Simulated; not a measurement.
# BaBiO₃: Ba-137 nuclear quadrupole resonance

Cell: an entry of the Crystallography Open Database (COD), taken as it stands.

```cif
data_BaBiO3
_symmetry_space_group_name_H-M 'C2/m'
_symmetry_Int_Tables_number 12
_cell_length_a 10.6206
_cell_length_b 6.1322
_cell_length_c 6.1851
_cell_angle_alpha 90.000
_cell_angle_beta 125.388
_cell_angle_gamma 90.000
loop_
_atom_site_label
_atom_site_type_symbol
_atom_site_symmetry_multiplicity
_atom_site_Wyckoff_symbol
_atom_site_fract_x
_atom_site_fract_y
_atom_site_fract_z
Ba Ba 4 i 0.2490 0.0000 0.7456
Bi3 Bi 2 a 0.0000 0.0000 0.0000
Bi4 Bi 2 d 0.5000 0.0000 0.5000
O5 O 4 i 0.2611 0.0000 0.1947
O7 O 8 j 0.4645 0.7580 0.7022
```

One atom of each set is listed; the run and its k-mesh use a cell of 10 atoms with edges of 6.13, 6.13, 6.19 Å.

Method: Kohn–Sham DFT, PBE, plane waves and PAW, scalar-relativistic, 420 eV cutoff, Γ-centred 9×9×9 k-points, Fermi–Dirac smearing 0.05 eV.

Ba-137: I = 3/2, Q = 236.0 mb (year-2017 value). Static lattice, zero field.

(1) Predict the zero-field Ba-137 lines of each site.

(2) And for ¹³⁵Ba (I = 3/2, Q = 153.0 mb) on Ba?

Results:

(1) For I = 3/2 there is one line, ν = (|C_Q|/2)(1 + η²/3)^½.

| site | atoms | V_zz (10²¹ V/m²) | C_Q (MHz) | η | line frequencies (MHz) |
| --- | --- | --- | --- | --- | --- |
| Ba | 2 | -5.47 | -31.2 | 0.57 | 16.4 |

(2) C_Q scales with Q to -20.2 MHz, with lines at 10.6 MHz.

At Ba V_zz points along its shortest bond, to O (within 1°).

At this cell the principal stresses reach 5 GPa in size with PBE, which can matter for small gradients. The largest force is 0.4 eV/Å, so the atoms aren't at the calculated equilibrium and relaxing them would move these values. Without spin–orbit coupling (the program notes it for Ba) the gradients can shift by some per cent, and by up to a factor of two, as the program warns. With a gap of 0.3 eV under a smearing of 0.05 eV the band edges are partly filled, so small gradients can hang on the smearing and the k-mesh.

The run took 9.3 s of wall time (35 s of CPU time) and 1.5 GiB at its peak, on 4 threads of AMD EPYC 9R45 (Zen 5) (x86_64; 16 cores open to the job, memory cap 8.0 GiB, no GPU), a shared host with a load of 0.3 a core.
